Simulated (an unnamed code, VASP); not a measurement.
# HgSe: VASP beside the unnamed code

```
CELL_PARAMETERS angstrom
0.00000 2.86104 2.90461
2.86104 0.00000 2.90461
2.86104 2.86104 0.00000
ATOMIC_POSITIONS crystal
Hg 0.00000 0.00000 0.00000
Se 0.50000 0.50000 0.50000
```

Change from the starting cell: strain -0.015 along x and y, +0.000 along z, atoms carried along.

Alike in both runs: task single point; functional PBE; dispersion D3(BJ); k mesh 14 × 14 × 14; occupations gaussian, width 0.15 eV; no spin polarisation.

```csv
,VASP,unnamed code
version,VASP 6.6.1,unnamed code
potentials or method,"VASP PAW PBE potentials, release 64 (Hg, Se)","scalar-relativistic, plane waves, PAW"
plane-wave cutoff (eV),520,420
valence electrons in the cell,18,36
```

```tsv
	VASP	unnamed code	unnamed code less VASP
gap on the k mesh at the Fermi level (eV)	none	none	-
pressure (GPa)	-1.0	-1.3	-0.31
largest component of the traceless stress (GPa)	0.47	0.44	-0.030
```

A gap of «none» marks a metal or a gap that the smearing closes. The two sets of potentials don't hold the same shells in valence.

Caveats: pairwise dispersion overbinds metals, which lowers pressure and volume. Spin-orbit coupling is left out, which matters for the levels of Hg.

Cost of the runs:

- unnamed code: 5.2 s of wall time on 1 thread (processor not recorded), started by `dft run input.yaml --threads 1 --pin off --max-ram 1228MiB --backend cpu --events-out ev --progress --plain --runs-dir out`.

Each time is that of a single run on a shared host, so it is rough. A time includes anything else that the run computed. The unnamed code was a development build.
